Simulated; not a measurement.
Runs of the program on CdI2. It takes space group P-3m1 (No. 164, trigonal). The conventional cell has a = 4.244 Å, b = 4.244 Å, c = 6.859 Å, α = 90.00°, β = 90.00°, γ = 120.00°. I (site symmetry 3m) has 3 Cd at 2.99 Å as nearest neighbours. Cd (site symmetry -3m) is surrounded by 6 I at 2.99 Å.

```csv
share of exact exchange,gap on the mesh (eV),pressure (GPa),largest force (eV/Å)
0.2,3.19,1.3,-
0.1,2.78,(a),0.06
0.05,2.59,1.8,0.09
0.25,3.39,1.2,0.03
0.3,3.60,(b),0.05
```

Alike in all rows: task single point; level HSE06 form with a typed share of exact exchange; potentials or basis built-in PAW; no spin polarisation; cell as given; k mesh 4 × 4 × 2; cutoff (eV) 420; smearing fermi-dirac 0.05 eV; the mesh is coarse, so values aren't converged.

Q: Fill in the values left out.

A: (a) 1.6; (b) 1.0.

Caveats: all runs use coarse meshes; spin-orbit coupling is left out, which moves the levels of the heavy elements; the PAW data sets come from PBE, with cores solved anew for the run's functional, which leaves a small shift of forces and pressure; the thresholds are loose for stress.

A k mesh can miss the band edges, and the runs leave out spin-orbit coupling on Cd, I.

Time and hardware: 5 timed runs behind this (inputs of 3 atoms) took 14 to 18 s of wall time each (median 15 s), on 2 threads of Arm Neoverse V2. Launch command: `dft run input.yaml --threads 2 --pin off --max-ram 5632MiB --backend cpu --events-out ev --progress --plain --runs-dir out`. The hosts were shared, and the program was a development build.
